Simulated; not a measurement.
A run of the program:

File input.yaml:

```yaml
crystal:
  lattice:
    - [2.684, 0.0, 0.0]
    - [0.0, 2.684, 0.0]
    - [0.0, 0.0, 5.128]
  atoms:
    - { symbol: Fe, position: [0.0, 0.0, 0.0], spin: 3.0 }
    - { symbol: Si, position: [0.5, 0.5, 0.73] }
    - { symbol: Si, position: [0.5, 0.5, 0.27] }
kpoints:
  mp_grid: { grid: [10, 10, 5] }
scf:
  occupations: { method: fermi_dirac, width: 0.05 }
hamiltonian:
  xc: pbe
  pseudopotentials: { kind: all_electron, lapw: { basis_error: 0.001 } }
magnetization:
  spin_polarized: true
output:
  forces: true
  stress: true
  eigenvalues: true
  populations: true
```

Potentials or basis: all-electron LAPW, scalar-relativistic.

Run with:

```bash
$ dft run input.yaml --threads 4 --pin off --max-ram 12288MiB --backend cpu --events-out ev --progress --plain --runs-dir out
```

Hardware: 4 threads of AMD EPYC 7R13 Processor (Zen 3), on a shared host.

How long does it take, and how much memory?

It took 14 s on 4 threads of AMD EPYC 7R13 Processor (Zen 3), on a shared host, peak memory 0.67 GiB. Counts: scf iterations 14, plane waves 403, k points 63, bands 26.
